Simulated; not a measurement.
**What moves the pressure of YbO?**

```yaml
crystal:
  lattice:
    - [0.00000, 2.43000, 2.43000]
    - [2.43000, 0.00000, 2.43000]
    - [2.43000, 2.43000, 0.00000]
  atoms:
    - { symbol: Yb, position: [0.00000, 0.00000, 0.00000] }
    - { symbol: O, position: [0.50000, 0.50000, 0.50000] }
```

Atom numbers follow the list: Yb1, O2.

The cell comes from COD entry 9008772, which wasn't checked; take it as a given geometry.

Semilocal functionals without a Hubbard term describe localised f shells poorly; where the shell is localised, the real material differs.

These are results of DFT, PBE, all-electron LAPW, scalar-relativistic, not measurements.

The runs use a Γ-centred 13×13×13 k mesh, Fermi–Dirac smearing of 0.05 eV, basis error target 0.25 meV/atom, no spin polarisation.

Spin–orbit coupling is off unless a change turns it on.

In this reference run the pressure is -2.6 GPa (positive in compression). Each change below is made alone, on the same k mesh, with fractional coordinates held unless an atom is moved; x, y and z are the Cartesian axes.

Problem. Order the changes by the shift of the pressure, most negative first.
A. no relativity
B. functional r2scan
C. volume scaled by 1.02
D. functional pbesol
E. functional lda
F. spin-orbit coupling on

Solution. E (-11.2 GPa), D (-6.3 GPa), B (-3.8 GPa), C (-1.9 GPa), F (-1.2 GPa), A (+16.5 GPa).

Time and hardware: 7 timed runs behind this (inputs of 2 atoms) needed 35 s to 6.9 min of wall time each (median 47 s), on one thread (processor not recorded). The program was a development build.
